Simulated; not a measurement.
# Cd4Te3Se: a relaxation

The task: find the equilibrium cell of Cd4Te3Se.

Computed with an electronic-structure code (DFT PBE, scalar-relativistic, plane waves, PAW, unless a step's input says otherwise).

### 1 The structure to begin with

The structure is trigonal, space group R3m (No. 160). The conventional cell has a = 4.623 Å, b = 4.623 Å, c = 45.125 Å, α = 90.00°, β = 90.00°, γ = 120.00°. Cd (site symmetry 3m) has 1 Se at 2.70 Å and 3 Te at 2.85 Å as nearest neighbours. Cd (site symmetry 3m) has 3 Se at 2.77 Å and 1 Te at 2.87 Å as nearest neighbours. Cd (site symmetry 3m) is surrounded by 4 Te at 2.85 to 2.86 Å. Te (site symmetry 3m) has 4 Cd at 2.85 to 2.87 Å as nearest neighbours. Te (site symmetry 3m) has 4 Cd at 2.85 to 2.86 Å as nearest neighbours. Se (site symmetry 3m) is surrounded by 4 Cd at 2.70 to 2.77 Å.

Coordinates:

```
CELL_PARAMETERS angstrom
2.31136 1.33447 15.04176
-2.31136 1.33447 15.04176
0.00000 -2.66893 15.04176
ATOMIC_POSITIONS crystal
Cd 0.99662 0.99662 0.99662
Cd 0.25353 0.25353 0.25353
Cd 0.50100 0.50100 0.50100
Cd 0.74892 0.74892 0.74892
Te 0.18992 0.18992 0.18992
Te 0.43764 0.43764 0.43764
Te 0.68553 0.68553 0.68553
Se 0.93685 0.93685 0.93685
```

Source of the structure: the Materials Project (structure only).

### 2 Quick check of gap, pressure and forces

File input.yaml:

```yaml
crystal:
  lattice:
    - [2.3113620153, 1.3344654817, 15.0417649634]
    - [-2.3113620153, 1.3344654817, 15.0417649634]
    - [0.0, -2.6689309634, 15.0417649634]
  atoms:
    - { symbol: Cd, position: [0.996619, 0.996619, 0.996619] }
    - { symbol: Cd, position: [0.253525, 0.253525, 0.253525] }
    - { symbol: Cd, position: [0.501004, 0.501004, 0.501004] }
    - { symbol: Cd, position: [0.748916, 0.748916, 0.748916] }
    - { symbol: Te, position: [0.18992, 0.18992, 0.18992] }
    - { symbol: Te, position: [0.437637, 0.437637, 0.437637] }
    - { symbol: Te, position: [0.68553, 0.68553, 0.68553] }
    - { symbol: Se, position: [0.936849, 0.936849, 0.936849] }
basis:
  ecutwfc: 420
kpoints:
  mp_grid: { grid: [6, 6, 6] }
hamiltonian:
  xc: pbe
scf:
  occupations: { method: gaussian, width: 0.1 }
output:
  forces: true
  stress: true
  eigenvalues: true
```

Launch:

```console
dft run input.yaml --threads 4 --pin off --max-ram 9216MiB --backend cpu --events-out ev --progress --plain --runs-dir out
```

Standard output (excerpt; [...] marks lines left out):

```text
[...]
SCF converged after 8 iterations
Free energy (F): -59430.703686 eV
[...]
E sigma→0 (E₀):  -59430.703626 eV
Entropy (-TS):   -0.000121 eV (-0.015 meV/atom)
Fermi energy:    6.825920 eV
[...]
--- Forces (eV/Å), atoms counted from 1 ---
  atom   1  Cd     0.00000000     0.00000000    -0.02820698
  atom   2  Cd     0.00000000     0.00000000     0.00707105
  atom   3  Cd     0.00000000     0.00000000     0.02130496
  atom   4  Cd     0.00000000     0.00000000    -0.01225627
  atom   5  Te     0.00000000    -0.00000000    -0.01780587
  atom   6  Te     0.00000000    -0.00000000     0.00967874
  atom   7  Te     0.00000000    -0.00000000    -0.01975771
  atom   8  Se     0.00000000    -0.00000000     0.03999703
[...]
--- Stress (GPa, compression-positive) ---
       -0.264317       0.000000      -0.000000
        0.000000      -0.264317      -0.000000
        0.000000      -0.000000      -0.195336
  P = ⅓ Tr σ = -0.2413 GPa (-2.413 kbar)
--- Band table (eV; the first three rows and the last of 32) ---
[...]
```

Wall time 19 s (4 threads of Arm Neoverse V1, shared host); peak memory 1.1 GiB.

The probe gives pressure -0.2 GPa, largest force 0.04 eV/Å, gap on this mesh 0.31 eV. The gap decides the next run's mesh: 12×12×12 points and a smearing of 0.02 eV.

### 3 The relaxation

input.yaml: that of step 2 with these lines changed.

```diff
@@ -17,3 +17,3 @@
 kpoints:
-  mp_grid: { grid: [6, 6, 6] }
+  mp_grid: { grid: [12, 12, 12] }
 hamiltonian:
@@ -21,3 +21,3 @@
 scf:
-  occupations: { method: gaussian, width: 0.1 }
+  occupations: { method: gaussian, width: 0.02 }
 output:
@@ -26 +26,10 @@
   eigenvalues: true
+  write_density: true
+  write_potential: true
+  elf: true
+  volumetric_format: npy
+relax:
+  adjacent_minimum: "off"
+  f_tol: 0.005
+  max_steps: 80
+  cell: { stress_tol: 0.05 }
```

Launch:

```console
dft run input.yaml --threads 4 --pin off --max-ram 9216MiB --backend cpu --events-out ev --progress --plain --runs-dir out
```

Standard output:

```text
Warning: RAYON_NUM_THREADS=4 ignored (pool sized by the plan → 4); use --threads N
basis.fft_grid_basis auto: the FFT boxes are laid along the combinations [[1, -1, 0], [0, 1, 0], [0, -1, 1]] of the cell's own vectors, 4.623, 15.277 and 4.623 Å long. The dense box has 32×108×32 points. Along the cell's own vectors, as sized, it would have 108×108×108, 11.39 times as many. Of the 6 symmetry operations that the crystal satisfies within crystal.symmetry.tolerance (time reversal apart; of a slab, those that keep its plane) the dense box along the cell's own vectors carries 6, and the one as laid loses 4 of those. basis.fft_grid_basis: typed keeps the cell's own vectors: state it where this run's energies or levels are differenced outside the engine with another run's, or held beside a run that keeps those vectors. Those combinations have planes normal to reciprocal vector 3, as the cell's own vectors have. Each planar average written beside output.write_density, output.write_potential has a row for each plane of the box: 32. The volumetric files lie along those combinations, not along the cell's own vectors: a cube or XSF file states them, and fields.json those of NumPy files.
Engine: dft, aarch64-unknown-linux-gnu
Pseudopotentials: kind: paw
Pseudopotential: Cd, paw, valence charge 20, recommended cutoff 420 eV (normal), Cd.paw
Pseudopotential: Te, paw, valence charge 16, recommended cutoff 420 eV (normal), Te.paw
Pseudopotential: Se, paw, valence charge 16, recommended cutoff 420 eV (normal), Se.paw
Functional definition: PBE
  parameter kappa = 0.804
  parameter beta = 0.06672455060314922
  exchange = pbe_x(kappa = kappa, mu = beta*pi^2/3)
  correlation = pbe_c(beta = beta)
Crystal: 8 atoms, lattice volume = 278.372 Å³
Basis set: ecut = 420 eV, 5493 PW (Γ), FFT grids on a1−a2, a2, −a2+a3, exchange–correlation on 64×216×64 points (8 copies of the dense FFT grid, shifted against one another)
Bands: 87, of which v1, the nominal top of the filled ones, is band 72 counted from 1 (71 counted from 0)
Symmetry: 6 space group operations
Space group: R3m (ITA 160), of the structure as read, at distance tolerance 6.5e-5 Å
k-points: 189 of 1728 (time reversal used)
Non-local potential: Cd, projectors of the file, l = 0: 3, l = 1: 2, l = 2: 2, l = 3: 1
Non-local potential: Te, projectors of the file, l = 0: 2, l = 1: 2, l = 2: 2, l = 3: 2
Non-local potential: Se, projectors of the file, l = 0: 2, l = 1: 2, l = 2: 3, l = 3: 1
PAW form: soft (Blöchl's): semilocal exchange-correlation on the pseudo side does not see the compensation charge
PAW one-centre angular grid: Cd, 590 points (default); XC on 64 Gauss nodes
PAW one-centre angular grid: Te, 590 points (default); XC on 64 Gauss nodes
PAW one-centre angular grid: Se, 590 points (default); XC on 64 Gauss nodes
Initial density: superposition of atomic densities (neutral atoms: chi_scale 0, normalization atom), corrected by the library's trained network
Initial wavefunctions: pseudopotential atomic-orbital guess
Functional: x = pbe(κ = 0.804, μ = 0.2195149727645171), c = pbe(β = 0.06672455060314922)
SCF iter   1: F=—  HF=-59430.715939 eV  |F-HF|=—  |Δ(HF+E_count)|=         —  Δρ=1.41e-3  dr2=1.66e-2  ethr=1.77e-3  ⟨swp⟩=6.4  Hψ=61228  notcnv=0  defer=275
preconditioner: auto → Resta (q_TF=auto, 2.444 Å⁻¹)  ε∞=3.9  [insulator: Δε(μ)=0.297 eV  Ē_g=11.142 eV  σ=0.020 eV  W_gap=1.00  n_scr=64 (ndim 8)  ℏωp=18.9 eV  f_vac=0.212  D(μ)=0.00/eV (n_scr^D=0)  ε∞_Penn≈3.9]
SCF iter   2: F=—  HF=-59430.714294 eV  |F-HF|=—  |Δ(HF+E_count)|=   1.64e-3  Δρ=7.60e-4  dr2=3.74e-3  ethr=1.15e-5  ⟨swp⟩=2.0  Hψ=26891  notcnv=0  defer=1843
SCF iter   3: F=—  HF=-59430.714028 eV  |F-HF|=—  |Δ(HF+E_count)|=   2.66e-4  Δρ=2.49e-4  dr2=2.74e-4  ethr=2.59e-6  ⟨swp⟩=2.0  Hψ=22204  notcnv=0  defer=1843
SCF iter   4: F=—  HF=-59430.714154 eV  |F-HF|=—  |Δ(HF+E_count)|=   1.26e-4  Δρ=1.05e-4  dr2=5.83e-5  ethr=1.90e-7  ⟨swp⟩=2.0  Hψ=21404  notcnv=0  defer=1843
SCF iter   5: F=—  HF=-59430.714402 eV  |F-HF|=—  |Δ(HF+E_count)|=   2.48e-4  Δρ=3.52e-5  dr2=8.98e-6  ethr=4.05e-8  ⟨swp⟩=2.0  Hψ=21312  notcnv=0  defer=1843
SCF iter   6: F=—  HF=-59430.714413 eV  |F-HF|=—  |Δ(HF+E_count)|=   1.12e-5  Δρ=1.35e-5  dr2=1.12e-6  ethr=6.24e-9  ⟨swp⟩=2.0  Hψ=21404  notcnv=0  defer=1843
SCF iter   7: F=—  HF=-59430.714414 eV  |F-HF|=—  |Δ(HF+E_count)|=   1.09e-6  Δρ=5.50e-6  dr2=1.20e-7  ethr=7.81e-10  ⟨swp⟩=2.0  Hψ=25184  notcnv=0  defer=1843
SCF iter   8: F=-59430.714414 eV  HF=-59430.714414 eV  |F-HF|=5.71e-9  |Δ(HF+E_count)|=   2.27e-7  Δρ=2.25e-6  dr2=1.71e-8  ethr=6.94e-11  ⟨swp⟩=15.5  Hψ=125537  notcnv=0
SCF 1 converged in 8 iterations: F = -59430.714414 eV  dr2 = 1.71e-8
relax step   1: F+E_penalty+E_count = -59430.71441421 eV  Δ(F+E_penalty+E_count) = +0.000e0 eV  max|allowed force component| = 3.815e-2 eV/Å  Δτ_max = 0.0000 Å  P = -0.248 GPa  Ω = 278.372 Å³  (8 SCF iters, dr2 threshold 1.00e-7 eV, accepted)
[... 14 lines left out ...]
relax step   2: F+E_penalty+E_count = -59430.71636795 eV  Δ(F+E_penalty+E_count) = -1.954e-3 eV  max|allowed force component| = 3.458e-2 eV/Å  Δτ_max = 0.0129 Å  P = +0.129 GPa  Ω = 275.551 Å³  energy of the carried Pulay correction = +5.973e-4 eV  (6 SCF iters, dr2 threshold 2.02e-7 eV, accepted)
[... 10 lines left out ...]
relax step   3: F+E_penalty+E_count = -59430.71679833 eV  Δ(F+E_penalty+E_count) = -4.304e-4 eV  max|allowed force component| = 3.197e-3 eV/Å  Δτ_max = 0.0082 Å  P = +0.002 GPa  Ω = 276.469 Å³  energy of the carried Pulay correction = +4.017e-4 eV  (6 SCF iters, dr2 threshold 7.47e-8 eV, accepted)
[... 10 lines left out ...]
relax step   4: F+E_penalty+E_count = -59430.71639143 eV  Δ(F+E_penalty+E_count) = +4.069e-4 eV  max|allowed force component| = 3.205e-3 eV/Å  Δτ_max = 0.0000 Å  P = +0.002 GPa  Ω = 276.469 Å³  stress off target by 3.57e-3 GPa  SCF on the basis re-selected at this cell (its energy is not comparable with the rows above)  (6 SCF iters)
basis re-selected at this cell: Δ(F+E_penalty+E_count) = +4.069e-4 eV, ΔP = +0.000 GPa vs the last step (what re-selecting the basis moved, of the pressure what is left beyond the Pulay correction that the steps carried, after the strain that the cell walked since its last selection, with what the two solves' SCF thresholds leave and, on support functions, any second-order correction that the steps lacked; it is no measure of the basis error at this ecutwfc). This SCF's stress stands 3.57e-3 GPa from its target on what of the cell is left free (relax.cell.stress_tol is 5.00e-2 GPa) and its largest allowed force component is 3.20e-3 eV/Å (relax.f_tol is 5.00e-3 eV/Å): within both
SCF converged after 6 iterations
Free energy (F): -59430.716391 eV
Harris-Foulkes:  -59430.716391 eV  (|F-HF|=2.91e-11)
Internal energy: -59430.716391 eV  (E = F + TS)
E sigma→0 (E₀):  -59430.716391 eV
Fermi energy:    6.899529 eV
--- Per-component energies (eV) ---
  E_band       = -3359.055276
  E_kinetic    = 2676.217061
  E_local      = -23308.846831  (includes V_loc(G=0)·N_el)
  E_nonlocal   = -1392.184178
  E_hartree    = 11522.232079
  E_xc         = -1181.796402
  E_vxc        = -1294.033884  (∫ρ·V_xc dr)
  E_paw        = -32233.178676  (= ΣΔE_a)
  E_vpaw       = -3084.670442  (= ΣTr[D̂ρ^β])
  E_aug_tail   = -0.001079  (compensation charges beyond the density's cutoff)
  E_ewald      = -15513.158366
  E_smearing   = -0.000000  (= −TS)
  E_closure    = -0.000000  (closes the sum)
  Σ components = -59430.716391   (vs F -59430.716391, Δ=0.00e0)
--- Forces (eV/Å), atoms counted from 1 ---
  atom   1  Cd     0.00000000     0.00000000    -0.00078189
  atom   2  Cd     0.00000000     0.00000000     0.00007045
  atom   3  Cd     0.00000000     0.00000000    -0.00081301
  atom   4  Cd     0.00000000     0.00000000    -0.00062423
  atom   5  Te     0.00000000    -0.00000000    -0.00058121
  atom   6  Te     0.00000000    -0.00000000     0.00320480
  atom   7  Te     0.00000000    -0.00000000    -0.00264517
  atom   8  Se     0.00000000    -0.00000000     0.00217027
  max |Σ_I F_I| component: 1.61e-8 eV/Å
--- Stress (GPa, compression-positive) ---
        0.001855       0.000000       0.000000
        0.000000       0.001855      -0.000000
        0.000000      -0.000000       0.003574
  P = ⅓ Tr σ = 0.0024 GPa (0.024 kbar)
--- Band table (eV; the first three rows and the last of 189) ---
  k-point 0: bands = ["-95.2997", "-95.2551", "-95.2529", "-95.1854", "-56.3777", "-56.3598", "-56.3598", "-56.3177", "-56.3171", "-56.3171", "-56.3153", "-56.3153", "-56.3148", "-56.2548", "-56.2548", "-56.2381", "-40.2388", "-40.2388", "-40.2224", "-40.2224", "-40.2195", "-29.1740", "-29.1690", "-29.1690", "-29.1669", "-29.1623", "-29.1623", "-29.1606", "-29.1606", "-29.1541", "-29.1541", "-29.1464", "-29.1411", "-29.1411", "-29.1321", "-29.1321", "-5.6268", "-4.1133", "-3.9860", "-3.8675", "-1.3954", "-1.3954", "-1.3812", "-1.3559", "-1.3559", "-1.3322", "-1.3322", "-1.2867", "-1.2867", "-1.2216", "-1.1825", "-1.1825", "-1.1748", "-1.1450", "-1.1450", "-1.1402", "-1.1402", "-1.0795", "-1.0795", "-0.8544", "2.5592", "4.0282", "4.0945", "5.6722", "5.6722", "6.2655", "6.2655", "6.4515", "6.4515", "6.5831", "6.7469", "6.7469", "7.0509", "8.3830", "8.7540", "8.8217", "11.4913", "11.5619", "11.5619", "11.7817", "12.0302", "12.0302", "12.0815", "12.0815", "12.2161", "12.2161", "12.3700"]
[... 3 lines left out ...]
--- Relaxed structure (3 steps of the walk, 3 accepted, 1 SCFs on fresh bases) ---
  F+E_penalty+E_count = -59430.71639143 eV   max|allowed force component| = 3.205e-3 eV/Å   (the final SCF, on the basis selected at the relaxed cell)
  cell:  # Å, volume = 276.4693 Å³
    - [2.3037616176374334, 1.3300773900917002, 15.0376933324273]
    - [-2.3037616176374334, 1.3300773900917002, 15.0376933324273]
    - [-8.014940991104083e-34, -2.6601547801834005, 15.0376933324273]
  atoms:
    - { symbol: Cd, position: [0.9964673295942811, 0.9964673295942811, 0.9964673295942811] }
    - { symbol: Cd, position: [0.25358016294746294, 0.25358016294746294, 0.25358016294746294] }
    - { symbol: Cd, position: [0.5010782919717721, 0.5010782919717721, 0.5010782919717721] }
    - { symbol: Cd, position: [0.7487463265548853, 0.7487463265548853, 0.7487463265548853] }
    - { symbol: Te, position: [0.1900113675499822, 0.1900113675499822, 0.1900113675499822] }
    - { symbol: Te, position: [0.43773345402870373, 0.43773345402870373, 0.43773345402870373] }
    - { symbol: Te, position: [0.6854356145227004, 0.6854356145227004, 0.6854356145227004] }
    - { symbol: Se, position: [0.9369474528302126, 0.9369474528302126, 0.9369474528302126] }
```

Run time: 12 min. Hardware: 4 threads of Arm Neoverse V1, shared host; peak memory 3 GiB.

The steps of the relaxation:

| step | energy from step 1 (eV/cell) | largest force component (eV/Å) | pressure (GPa) | volume (Å³) |
| --- | --- | --- | --- | --- |
| 1 | 0.0000 | 0.0381 | -0.25 | 278.37 |
| 2 | -0.0020 | 0.0346 | 0.13 | 275.55 |
| 3 | -0.0024 | 0.0032 | 0.00 | 276.47 |
| 4 | -0.0020 | 0.0032 | 0.00 | 276.47 |

Step 1 is the start. Step 4 repeats the geometry before it on a plane-wave basis chosen anew for that cell, so its energy need not be comparable with the rows above.

Lengths and angles in the start's conventional setting:

|  | before | after | change |
| --- | --- | --- | --- |
| a (Å) | 4.623 | 4.608 | -0.3 % |
| b (Å) | 4.623 | 4.608 | -0.3 % |
| c (Å) | 45.125 | 45.113 | 0.0 % |
| volume (Å³/atom) | 34.80 | 34.56 | -0.7 % |
| shortest distance (Å) | 2.697 | 2.685 | -0.4 % |
| space group (0.01 Å) | R3m | R3m | same |

Forces and stress were held to the start's 6 operations: a distortion of lower symmetry was not tested.

The maps below are laid out on this run's own conventional cell (a, b, c = 4.608, 4.608, 45.113 Å).

Density in a lattice plane of the grid's cell (edges 4.61 and 45.11 Å, at 0.000 of the third edge), which holds Cd and Te and Se.

Values in e/Å³, 12 rows by 6 columns:
```
 0.68  0.31  0.11  0.12  0.11  0.31
 0.01  0.03  0.12  0.23  0.12  0.03
26.21  2.22  0.13  0.11  0.13  2.22
 1.08  0.43  0.14  0.13  0.14  0.43
 0.01  0.02  0.11  0.21  0.11  0.02
26.27  2.23  0.12  0.09  0.12  2.23
 0.67  0.35  0.13  0.13  0.13  0.34
 0.01  0.03  0.14  0.28  0.14  0.03
23.82  2.03  0.11  0.08  0.11  2.03
 0.49  0.28  0.12  0.13  0.12  0.28
 0.01  0.03  0.13  0.26  0.13  0.03
23.88  2.03  0.14  0.13  0.14  2.04
```
Columns run along the first of these edges and rows up along the second, over one cell in 6 and 12 even steps from the bottom left corner. Atoms in the plane (fractional): Cd at (0.00, 1.00), Cd at (0.00, 0.25), Cd at (0.00, 0.50), Cd at (0.00, 0.75), Te at (0.00, 0.19), Te at (0.00, 0.44), Te at (0.00, 0.69), Se at (0.00, 0.94).

ELF in the same plane.

Values, 12 rows by 6 columns:
```
0.78 0.74 0.19 0.16 0.19 0.74
0.01 0.08 0.25 0.25 0.25 0.08
0.92 0.39 0.27 0.53 0.27 0.39
0.45 0.61 0.31 0.17 0.31 0.61
0.01 0.05 0.19 0.20 0.19 0.05
0.92 0.40 0.24 0.48 0.24 0.40
0.50 0.64 0.27 0.17 0.27 0.64
0.01 0.10 0.31 0.31 0.31 0.10
0.88 0.39 0.19 0.43 0.19 0.39
0.53 0.65 0.25 0.17 0.25 0.65
0.01 0.09 0.27 0.28 0.27 0.09
0.88 0.38 0.31 0.58 0.31 0.38
```
Columns run along the first of these edges and rows up along the second, over one cell in 6 and 12 even steps from the bottom left corner. Atoms in the plane (fractional): Cd at (0.00, 1.00), Cd at (0.00, 0.25), Cd at (0.00, 0.50), Cd at (0.00, 0.75), Te at (0.00, 0.19), Te at (0.00, 0.44), Te at (0.00, 0.69), Se at (0.00, 0.94).

Both are smooth fields of the valence electrons: close to the nuclei they are not physical.

The highest ELF values outside the cores: 0.82 in the shell around Se, 0.9 Å from Se; 0.69 beside Te, off the lines to its neighbours, 1.3 Å from Te; 0.68 on the Te–Cd line, 1.3 Å from Te.

### 4 Summary of results

| quantity | value |
| --- | --- |
| relaxed cell (conventional) | a = 4.608 Å, b = 4.608 Å, c = 45.113 Å, α = 90.00°, β = 90.00°, γ = 120.00° |
| space group (0.01 Å) | R3m (No. 160) |
| volume | 34.56 Å³/atom |
| formation energy (elements from runs with the same settings, not shown) | -0.49 eV/atom |
| gap on the mesh | 0.30 eV |

In words: The relaxed volume is 0.7 % smaller than at the start. These runs have no spin-orbit coupling; with Te it would split and shift bands.

These are semilocal Kohn-Sham gaps, which aren't the measured quantity. Such gaps usually fall short of the measured ones; spin-orbit coupling, left out here, narrows gaps with Te, so the two errors partly cancel.
